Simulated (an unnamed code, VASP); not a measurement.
# Two plane-wave programs on CoH

File INCAR:

```
SYSTEM = CoH
ALGO     = Normal         ! electronic algorithm
EDIFF    = 1E-7           ! SCF threshold, eV
ENCUT    = 520            ! plane-wave cutoff, eV
GGA      = PE             ! functional
ISIF     = 2              ! what is computed and relaxed
ISMEAR   = -1             ! smearing method
ISPIN    = 2              ! spin polarisation
LASPH    = .True.         ! aspherical terms in the spheres
LCHARG   = .False.        ! write CHGCAR
LMAXMIX  = 4              ! l up to which the mixer works
LORBIT   = 11             ! projections on sites
LREAL    = .False.        ! projectors in reciprocal space
LWAVE    = .False.        ! write WAVECAR
MAGMOM   = 2 0            ! initial moments
NBANDS   = 16             ! bands
NELM     = 100            ! most SCF steps
PREC     = Accurate       ! precision mode
SIGMA    = 0.05           ! smearing width, eV
```

The input KPOINTS:

```
k-points
0
Gamma
  12 12 12
  0 0 0
```

POSCAR

```
CoH
1.0
    0.0000000000      1.8180537687      1.8180537687
    1.8180537687      0.0000000000      1.8180537687
    1.8180537687      1.8180537687      0.0000000000
Co H
1 1
Direct
    0.0000000000      0.0000000000      0.0000000000
    0.5000000000      0.5000000000      0.5000000000
```

Contents of input.yaml:

```yaml
crystal:
  lattice:
    - [0.0, 1.8180537687, 1.8180537687]
    - [1.8180537687, 0.0, 1.8180537687]
    - [1.8180537687, 1.8180537687, 0.0]
  atoms:
    - { symbol: Co, position: [0.0, 0.0, 0.0], spin: 2.0 }
    - { symbol: H, position: [0.5, 0.5, 0.5] }
hamiltonian:
  xc: pbe
  pseudopotentials: { kind: paw }
magnetization:
  spin_polarized: true
kpoints:
  mp_grid: { grid: [12, 12, 12] }
scf:
  occupations: { method: fermi_dirac, width: 0.05 }
output:
  forces: true
  stress: true
  eigenvalues: true
```

Change from the starting cell: volume scaled by 0.96.

Alike in both runs: task single point; functional PBE; k mesh 12 × 12 × 12; occupations fermi-dirac, width 0.05 eV; collinear spin, ferromagnetic start.

|  | VASP | unnamed code |
| --- | --- | --- |
| version | VASP 6.6.1 | unnamed code |
| potentials or method | VASP PAW PBE potentials, release 64 (Co, H) | unnamed-code PAW |
| plane-wave cutoff (eV) | 520 | 420 |
| valence electrons in the cell | 10 | 18 |

VASP gave:

- gap on the k mesh at the Fermi level (eV): none
- pressure (GPa): 12.4
- net moment per atom (μB): 0.57
- size of the moment on the site where the two differ most (μB): 1.16

**Question.** Which values does the unnamed code return?

**Answer.** gap on the k mesh at the Fermi level (eV): none; pressure (GPa): 12.8; net moment per atom (μB): 0.57; size of the moment on the site where the two differ most (μB): 1.12.

Site moments also hang on the region over which each program counts them. A gap of «none» marks a metal or a gap that the smearing closes. The functional is the same, so the differences come from potentials, cutoffs and numerics. The two sets of potentials don't hold the same shells in valence.

Caveats: the pressure holds a Pulay correction of +0.3 GPa for the finite cutoff (unnamed code).

Time and hardware:

- unnamed code: 1.4 s of wall time on 2 threads of an Arm Neoverse V2, started by `dft run input.yaml --threads 2 --pin off --max-ram 5120MiB --backend cpu --events-out ev --progress --plain --runs-dir out`.

Each time is that of a single run on a host shared with other jobs, which can slow it. A run may also have computed things that aren't shown. The unnamed code was a development build.
